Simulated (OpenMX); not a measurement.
# In in OpenMX: reference runs

Reference runs on In: the cell as given.

Program: OpenMX 3.8.5. These are calculated values, not measurements. Logs are shortened: lines on timing, memory, paths and dates and some standing lists are left out, and cuts for length are marked.

**1. The cell of the first run**

The cell holds a slab with vacuum, 5 atoms: a = 3.252 Å, b = 3.378 Å, c = 25.871 Å, α = 90.00°, β = 90.00°, γ = 118.78°.

**2. Single point, PBE (the (1 0 1) slab of In, cut from the database cell, not relaxed)**

Contents of In.dat:

```
System.CurrrentDirectory             ./
System.Name                          In
DATA.PATH                            ./DFT_DATA13
level.of.stdout                      1
level.of.fileout                     1
Species.Number                       2
<Definition.of.Atomic.Species
  In  In7.0-s3p2d2           In_PBE13
  E   H7.0-s2p1              E
Definition.of.Atomic.Species>

Atoms.Number                         7
Atoms.SpeciesAndCoordinates.Unit     FRAC
<Atoms.SpeciesAndCoordinates
    1  In    0.3017029605    0.6034059209    0.2898995527   6.500  6.500
    2  In    0.6034059209    0.2068118419    0.3949497763   6.500  6.500
    3  In    0.9051088814    0.8102177628    0.5000000000   6.500  6.500
    4  In    0.2068118419    0.4136236837    0.6050502237   6.500  6.500
    5  In    0.5085148023    0.0170296047    0.7101004473   6.500  6.500
    6  E     0.5085148023    0.0170296047    0.7951376494   0.000  0.000
    7  E     0.3017029605    0.6034059209    0.2048623506   0.000  0.000
Atoms.SpeciesAndCoordinates>

Atoms.UnitVectors.Unit               Ang
<Atoms.UnitVectors
     3.2523000000    0.0000000000    0.0000000000
    -1.6261500000    2.9605392119    0.0000000000
     0.0000000000    0.0000000000   25.8710299161
Atoms.UnitVectors>

scf.XcType                           GGA-PBE
scf.SpinPolarization                 off
scf.ElectronicTemperature            580.226
scf.energycutoff                     500.0
scf.maxIter                          100
scf.EigenvalueSolver                 band
scf.Kgrid                            9 9 1
scf.Mixing.Type                      rmm-diisk
scf.Init.Mixing.Weight               0.05
scf.Min.Mixing.Weight                0.001
scf.Max.Mixing.Weight                0.3
scf.Mixing.History                   25
scf.Mixing.StartPulay                8
scf.criterion                        1.0e-8
MD.Type                              nomd
```

Potentials or basis: OpenMX 2013 PBE set, In7.0-s3p2d2, grid cutoff 500 Ry.

Launch:

```
openmx In.dat -nt 1 > In.std
```

In.out:

```text
Required cutoff energy (Ryd) for 3D-grids = 500.0000
      Used cutoff energy (Ryd) for 3D-grids = 544.1927, 504.5224, 505.8372
  Num. of grids of a-, b-, and c-axes = 40, 40, 350

  Num.Grid1.    40
  Num.Grid2.    40
  Num.Grid3.   350

  Cell_Volume =   1681.015207086321 (Bohr^3)
  GridVol     =      0.003001812870 (Bohr^3)
  Cell vectors (bohr) of the grid cell (gtv)
    gtv_a =  0.153648895816,  0.000000000000,  0.000000000000
    gtv_b = -0.076824447908,  0.139865197223,  0.000000000000
    gtv_c =  0.000000000000,  0.000000000000,  0.139683307382
    |gtv_a| =  0.153648895816
    |gtv_b| =  0.159575277505
    |gtv_c| =  0.139683307382

***********************************************************

***********************************************************
                  SCF history at MD= 1
***********************************************************

   SCF=   1  NormRD=  1.000000000000  Uele= -36.317927719288
   SCF=   2  NormRD=  0.811039494457  Uele= -36.411979085379
   SCF=   3  NormRD=  0.667724246307  Uele= -36.591277288324
   SCF=   4  NormRD=  0.436895445914  Uele= -36.892344210198
   SCF=   5  NormRD=  0.299265922526  Uele= -37.082102058421
   SCF=   6  NormRD=  0.213723753065  Uele= -37.203715413402
   SCF=   7  NormRD=  0.157630829914  Uele= -37.282966155947
   SCF=   8  NormRD=  0.118798179526  Uele= -37.335529250495
   SCF=   9  NormRD=  0.019580593453  Uele= -37.463054423785
   SCF=  10  NormRD=  0.074763073020  Uele= -37.458742622758
   SCF=  11  NormRD=  0.016822928709  Uele= -37.490366890568
   SCF=  12  NormRD=  0.001747337228  Uele= -37.478951570262
   SCF=  13  NormRD=  0.028683165842  Uele= -37.479705899729
   SCF=  14  NormRD=  0.000356394351  Uele= -37.479951176732
   SCF=  15  NormRD=  0.000105296873  Uele= -37.480072176944
   SCF=  16  NormRD=  0.000063751211  Uele= -37.480062296536
   SCF=  17  NormRD=  0.000052356403  Uele= -37.480057943350
   SCF=  18  NormRD=  0.000001340555  Uele= -37.480062685318
   SCF=  19  NormRD=  0.000000195981  Uele= -37.480061229240
   SCF=  20  NormRD=  0.000000078038  Uele= -37.480061278173
   SCF=  21  NormRD=  0.000000050376  Uele= -37.480061247132
   SCF=  22  NormRD=  0.000000004708  Uele= -37.480061239230

***********************************************************
        Total energy (Hartree) at MD = 1
***********************************************************

  Uele.        -37.480061239230

  Ukin.        224.712550076365
  UH0.       -2616.968583623993
  UH1.           0.006485844058
  Una.        -174.835796237476
  Unl.         -35.825850811946
  Uxc0.        -22.128001925654
  Uxc1.        -22.128001925654
  Ucore.      2359.856505812400
  Uhub.          0.000000000000
[... 48 lines left out ...]
    6   -0.67310092842201  -0.67310092842201
[... 79 lines left out ...]
   40   -0.03369836446287  -0.03369836446287
   41   -0.00601428321907  -0.00601428321907
   [... 64 higher levels ...]

   [... 38 further k-points ...]

   kloop=40
   k1=   0.00000 k2=  -0.00000 k3=   0.00000

    1   -0.67589273308928  -0.67589273308928
    2   -0.67544389386256  -0.67544389386256
    3   -0.67468691753865  -0.67468691753865
    4   -0.67411459564744  -0.67411459564744
    5   -0.67347209278157  -0.67347209278157
    6   -0.67315864268647  -0.67315864268647
[... 33 lines left out ...]
   40    0.20317384256816   0.20317384256816
   41    0.21749049808727   0.21749049808727
   [... 64 higher levels ...]

***********************************************************
                   Mulliken populations
***********************************************************

  Total spin moment (muB)   0.000000000

                    Up spin      Down spin     Sum           Diff
      1   In      6.486093714  6.486093714  12.972187429   0.000000000
      2   In      6.502241349  6.502241349  13.004482699   0.000000000
      3   In      6.502803152  6.502803152  13.005606304   0.000000000
      4   In      6.502245479  6.502245479  13.004490959   0.000000000
      5   In      6.486094959  6.486094959  12.972189918   0.000000000
      6    E      0.010259708  0.010259708   0.020519417   0.000000000
      7    E      0.010261638  0.010261638   0.020523275   0.000000000

 Sum of MulP: up   =    32.50000 down          =    32.50000
              total=    65.00000 ideal(neutral)=    65.00000

  Decomposed Mulliken populations

    1   In          Up spin      Down spin     Sum           Diff
            multiple
  s           0    0.847044522  0.847044522   1.694089044   0.000000000
   sum over m      0.847044522  0.847044522   1.694089044   0.000000000
  s           1    0.004342355  0.004342355   0.008684710   0.000000000
   sum over m      0.004342355  0.004342355   0.008684710   0.000000000
  s           2   -0.000267182 -0.000267182  -0.000534363   0.000000000
   sum over m     -0.000267182 -0.000267182  -0.000534363   0.000000000
   sum over m+mul  0.851119695  0.851119695   1.702239390   0.000000000
  px          0    0.225861177  0.225861177   0.451722354   0.000000000
  py          0    0.217536492  0.217536492   0.435072985   0.000000000
  pz          0    0.187371462  0.187371462   0.374742924   0.000000000
   sum over m      0.630769131  0.630769131   1.261538263   0.000000000
  px          1   -0.018085905 -0.018085905  -0.036171810   0.000000000
  py          1   -0.017874581 -0.017874581  -0.035749162   0.000000000
  pz          1   -0.011768701 -0.011768701  -0.023537403   0.000000000
[... 157 lines left out ...]
    7    E          Up spin      Down spin     Sum           Diff
            multiple
  s           0    0.006616722  0.006616722   0.013233443   0.000000000
   sum over m      0.006616722  0.006616722   0.013233443   0.000000000
  s           1    0.004018429  0.004018429   0.008036857   0.000000000
   sum over m      0.004018429  0.004018429   0.008036857   0.000000000
   sum over m+mul  0.010635150  0.010635150   0.021270300   0.000000000
  px          0    0.003732156  0.003732156   0.007464312   0.000000000
  py          0    0.003709393  0.003709393   0.007418787   0.000000000
  pz          0   -0.007815062 -0.007815062  -0.015630124   0.000000000
   sum over m     -0.000373513 -0.000373513  -0.000747025   0.000000000
   sum over m+mul -0.000373513 -0.000373513  -0.000747025   0.000000000

***********************************************************
       xyz-coordinates (Ang) and forces (Hartree/Bohr)
***********************************************************

<coordinates.forces
  7
    1    In     0.00000   1.78641   7.50000  -0.000008723716 -0.000485284746 -0.003401140375
    2    In     1.62615   0.61227  10.21776   0.000002443612 -0.000447173695  0.001178718342
    3    In     1.62615   2.39868  12.93551   0.000003892491 -0.000049913287  0.000000271492
    4    In     0.00000   1.22455  15.65327   0.000003545808  0.000163938778 -0.001276099431
    5    In     1.62615   0.05042  18.37103   0.000009995595  0.000080185187  0.003216430681
    6     E     1.62615   0.05042  20.57103   0.000000121410 -0.000038188103  0.000363125254
    7     E     0.00000   1.78641   5.30000  -0.000000120726  0.000038116619 -0.000363150155
coordinates.forces>

***********************************************************
       Fractional coordinates of the final structure
***********************************************************

     1     In     0.30170296050000   0.60340592090000   0.28989955270000
     2     In     0.60340592090000   0.20681184190000   0.39494977630000
     3     In     0.90510888140000   0.81021776280000   0.50000000000000
     4     In     0.20681184190000   0.41362368370000   0.60505022370000
     5     In     0.50851480230000   0.01702960470000   0.71010044730000
     6      E     0.50851480230000   0.01702960470000   0.79513764940000
     7      E     0.30170296050000   0.60340592090000   0.20486235060000
```

Run time: 3.3 min. Hardware: 1 thread of Arm Neoverse V1, shared host; peak memory 2 GiB.

What came out:

| Item | Value |
| --- | --- |
| Free energy | -7818.1456 eV |
| Largest force | 0.177 eV/Å |
| Band gap on the k mesh | none (metal or under the smearing width) |
| Work function | 3.71 eV |

Forces in eV/Å, atoms in the order of the input:
```
In   0.000 -0.025 -0.175
In   0.000 -0.023  0.061
In   0.000 -0.003  0.000
In   0.000  0.008 -0.066
In   0.001  0.004  0.165
```

Levels at points of the mesh, in eV from the Fermi level:
```
           k point  band 28  band 29  band 30  band 31  band 32  band 33  band 34  band 35  band 36  band 37
(0.00, 0.00, 0.00)    -7.89    -6.64    -5.16    -2.62    -0.67     1.60     3.83     5.61     7.13     8.04
```

Caveat: the basis of atomic orbitals isn't converged, which shifts pressures, moduli and gaps.
